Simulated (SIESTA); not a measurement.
Crystal: TiAu.

```
Au Ti
1.0
     2.98648    0.00000    0.00000
    -1.49324    2.58636    0.00000
     0.00000    0.00000    4.55402
Au Ti
1 1
Direct
  0.33333 0.66667 0.50000
  0.00000 0.00000 0.00000
```

Measurements of this composition are mostly on another form, of space group No. 51.

* Program: SIESTA 5.4.2
* Task: relaxation of cell and atoms
* Functional: PBE
* Potentials or basis: PseudoDojo 0.4 standard (PBE files)
* Basis: SZ (energy shift 0.003 Ry)
* Grid cutoff: 800 Ry
* Energy shift: 0.003 Ry
* k mesh: 6 × 6 × 3
* Occupations: fermi-dirac, width 0.05 eV
* Spin: no spin polarisation

At the start: pressure 6.8 GPa; volume 17.59 Å³/atom.

Question: How do energy, volume and symmetry change on relaxing?

Answer: Over 6 steps the energy falls by 19.5 meV/atom and the volume is 18.55 Å³/atom (+5.5 %); space group P-6m2 (No. 187, to 0.05 Å).

The path:
| step | energy change (eV) | largest force (eV/Å) | pressure (GPa) | volume (Å³) |
| --- | --- | --- | --- | --- |
| 1 | 0.0000 | 0.0000 | 6.83 | 35.18 |
| 2 | -0.0342 | 0.0000 | 2.12 | 36.40 |
| 3 | -0.0266 | 0.0000 | -3.22 | 38.26 |
| 4 | -0.0387 | 0.0000 | -0.08 | 37.11 |
| 5 | -0.0338 | 0.0001 | 0.28 | 36.93 |
| 6 | -0.0390 | 0.0000 | -0.06 | 37.10 |

Final structure:
```xyz
2
Lattice="3.0322 0.0000 0.0000 -1.5161 2.6260 0.0000 0.0000 0.0000 4.6591" Properties=species:S:1:pos:R:3 pbc="T T T"
Au    0.0000    1.7507    2.3295
Ti    0.0000    0.0000    0.0000
```

Caveat: the k mesh is coarse (spacing up to 0.46 Å⁻¹), so the values aren't converged; the basis has no polarisation orbitals; short orbitals over semicore shells can move pressures by several GPa; the basis of atomic orbitals isn't converged, which shifts pressures, moduli and gaps.

The PBE cell relaxation behind this (2 atoms in its input) took 2 min of wall time on one thread of Intel Xeon Platinum 8259CL (Skylake/Cascade Lake). Command: `siesta < TiAu.fdf > TiAu.out 2>&1`. The host was shared, so the time is rough.
